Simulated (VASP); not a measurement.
## NaSr4B3N6: single point with PBE

The system is NaSr4B3N6.

```
Na Sr B N
1.0
    -3.78400    3.78400    3.78400
     3.78400   -3.78400    3.78400
     3.78400    3.78400   -3.78400
Na Sr B N
1 4 3 6
Direct
  0.00000 0.00000 0.00000
  0.50000 0.50000 0.50000
  0.50000 0.00000 0.00000
  0.00000 0.00000 0.50000
  0.00000 0.50000 0.00000
  0.00000 0.50000 0.50000
  0.50000 0.00000 0.50000
  0.50000 0.50000 0.00000
  0.00000 0.32199 0.32199
  0.32199 0.00000 0.32199
  0.00000 0.67801 0.67801
  0.67801 0.00000 0.67801
  0.32199 0.32199 0.00000
  0.67801 0.67801 0.00000
```

The cell isn't the ideal one: ions relaxed at fixed cell.

| Quantity | Value |
| --- | --- |
| Program | VASP 6.6.1 |
| Task | single point |
| Functional | PBE |
| Potentials or basis | VASP PAW PBE potentials, release 64 (Na_pv, Sr_sv, B, N) |
| Cutoff | 520 eV |
| k mesh | 5 × 5 × 5 |
| Occupations | fermi-dirac, width 0.02 eV |
| Spin | no spin polarisation |

* Pressure: 0.7 GPa
* Largest force: 0.006 eV/Å
* Band gap on the k mesh: 2.08 eV, indirect (least direct gap 2.82 eV)

Forces on the atoms (eV/Å):
```
Na   0.000  0.000  0.000
Sr   0.000  0.000  0.000
Sr   0.000  0.000  0.000
Sr   0.000  0.000  0.000
Sr   0.000  0.000  0.000
B    0.000  0.000  0.000
B    0.000  0.000  0.000
B    0.000  0.000  0.000
N    0.006  0.000  0.000
N    0.000  0.006  0.000
N   -0.006  0.000  0.000
N    0.000 -0.006  0.000
N    0.000  0.000  0.006
N    0.000  0.000 -0.006
```

Levels at points of the mesh, in eV from the valence-band top:
```
           k point  band 40  band 41  band 42  band 43  band 44  band 45  band 46  band 47
(0.00, 0.00, 0.00)    -1.64    -0.74    -0.74    -0.74     2.08     3.15     3.15     5.09
```

Wall time 3.1 min on 1 thread of Intel(R) Xeon(R) Platinum 8488C (Sapphire Rapids), on a shared host, peak memory 0.41 GiB.

Caveat: an odd mesh through Γ misses points on the zone boundary, where band edges often lie.
